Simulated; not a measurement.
A plane-wave DFT run (scalar-relativistic PAW potentials unless the input names others): input and command.

```yaml
crystal:
  lattice:
    - [-2.0666098832, 6.1176743401, 2.857202553]
    - [2.0666098832, -6.1176743401, 2.857202553]
    - [2.0666098832, 6.1176743401, -2.857202553]
  atoms:
    - { symbol: Cu, position: [0.1606405852, 0.9897817368, 0.1708588484] }
    - { symbol: Cu, position: [0.8189228884, 0.9897817368, 0.8291411516] }
    - { symbol: Sn, position: [0.5188461103, 0.0188461103, 0.5] }
    - { symbol: Se, position: [0.9458825901, 0.2674250134, 0.6784575767] }
    - { symbol: Se, position: [0.5889674366, 0.2674250134, 0.3215424233] }
    - { symbol: Se, position: [0.2167423894, 0.2167423894, 0.0] }
basis:
  ecutwfc: 420
kpoints:
  mp_grid: { grid: [10, 10, 10] }
hamiltonian:
  xc: pbe
  hubbard: { sites: [{ species: Sn, l: f, u_eff: 4.0 }] }
scf:
  occupations: { method: gaussian, width: 0.1 }
  max_iter: 100
output:
  forces: true
  eigenvalues: true
  stress: true
```

```bash
dft run input.yaml --threads 1 --pin off --max-ram 2560MiB --backend cpu --events-out ev --progress --plain --runs-dir out
```

What is wrong with this input?

The program refuses it, because of a U on a shell that isn't there (hamiltonian.hubbard: not typed → {"sites": [{"species": "Sn", "l": "f", "u_eff": 4.0}]}). Without that key it is accepted.

Abridged log:
```
Error: inconsistent input (hamiltonian.hubbard.sites[].l, hamiltonian.hubbard.sites[].shell): the file of Sn doesn't list 4f, and it can't be added: PBE doesn't bind the shell 4f of the free atom, whose level lies at +1.05 eV. Type an atom or ion with it (hamiltonian.pseudopotentials.projection_atoms), take another file or name another shell
```

Cost: 1 run of about 0.0072 core-minutes, on Intel Xeon Platinum 8259CL (Skylake/Cascade Lake) (shared hosts).